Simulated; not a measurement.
**NbH2: how well frozen cores do**

The same cell of NbH2 is computed with all-electron LAPW, frozen-core PAW and datasets made for this crystal, to set the results side by side.

Method: DFT PBE, scalar-relativistic.

## (1) The system as given

Symmetry: Fm-3m, No. 225, cubic system. Conventional cell: a = 4.563 Å, b = 4.563 Å, c = 4.563 Å, α = 90.00°, β = 90.00°, γ = 90.00°. Around Nb (site symmetry m-3m) lie 8 H at 1.98 Å. H (site symmetry -43m) is surrounded by 4 Nb at 1.98 Å.

As a file:

```
Nb H
1.0
     0.00000    2.28150    2.28150
     2.28150    0.00000    2.28150
     2.28150    2.28150    0.00000
Nb H
1 2
Cartesian
  0.0000 0.0000 0.0000
  1.1407 1.1407 1.1407
  3.4223 3.4223 3.4223
```

Structure: COD 9009022, as refined from experiment and not relaxed.

Atoms are numbered in the order of the input: Nb1, H2, H3.

## (2) All-electron LAPW

Input file input.yaml:

```yaml
crystal:
  lattice:
    - [0.0, 2.2815, 2.2815]
    - [2.2815, 0.0, 2.2815]
    - [2.2815, 2.2815, 0.0]
  atoms:
    - { symbol: Nb, position: [0.0, 0.0, 0.0] }
    - { symbol: H, position: [0.25, 0.25, 0.25] }
    - { symbol: H, position: [0.75, 0.75, 0.75] }
kpoints:
  mp_grid: { grid: [15, 15, 15] }
  band_path:
    path:
      - [0.0, 0.0, 0.0]
      - [0.5, 0.0, 0.5]
      - [0.625, 0.25, 0.625]
      - [0.375, 0.375, 0.75]
      - [0.0, 0.0, 0.0]
      - [0.5, 0.5, 0.5]
      - [0.5, 0.25, 0.75]
      - [0.5, 0.0, 0.5]
    npoints: 8
scf:
  occupations: { method: fermi_dirac, width: 0.05 }
hamiltonian:
  xc: pbe
  pseudopotentials: { kind: all_electron, lapw: { basis_error: 0.001 } }
output:
  forces: true
  stress: true
  eigenvalues: true
  populations: true
  dos: { projected: true, de: 0.2, e_range: [-14, 8] }
```

## (3) Frozen-core PAW

input.yaml: that of step 2 with these lines changed.

```diff
@@ -26,3 +26,3 @@
   xc: pbe
-  pseudopotentials: { kind: all_electron, lapw: { basis_error: 0.001 } }
+  pseudopotentials: { kind: paw }
 output:
@@ -31,3 +31,5 @@
   eigenvalues: true
+  efg: { contact_densities: true }
   populations: true
+  bader: true
   dos: { projected: true, de: 0.2, e_range: [-14, 8] }
```

## (4) Datasets made for this crystal

input.yaml: that of step 3 with these lines changed.

```diff
@@ -26,3 +26,3 @@
   xc: pbe
-  pseudopotentials: { kind: paw }
+  pseudopotentials: { kind: all_electron, datasets: crystal }
 output:
@@ -32,4 +32 @@
   efg: { contact_densities: true }
-  populations: true
-  bader: true
-  dos: { projected: true, de: 0.2, e_range: [-14, 8] }
```

(Steps that only read results are left out.)

What does the calculation give? Wanted: pressure; gap; Bader charges.

As calculated:

| quantity | value |
| --- | --- |
| pressure | LAPW -0.39, PAW -0.34, crystal datasets -0.39 GPa |
| gap (LAPW) | none |
| Bader charges (PAW) | Nb1 +1.26, H2 -0.63 e |

What this shows: The pressure is within half a GPa of zero, so the volume is close to equilibrium at this level. With 33 electrons in the bands of a cell, and no spin, a band must be partly filled: it is a metal at this level. Within 0.3 eV of the Fermi level the largest projected share is Nb 4d (98 %). The projection holds only the free atom's occupied shells (Nb 5s, Nb 4p, Nb 4d, H 1s in this range). PAW lies +0.05 GPa from LAPW in pressure.

Run times: 3 timed runs behind this (inputs of 3 atoms) needed 9 to 15 s of wall time each, on one thread (processor not recorded). The program was a development build.
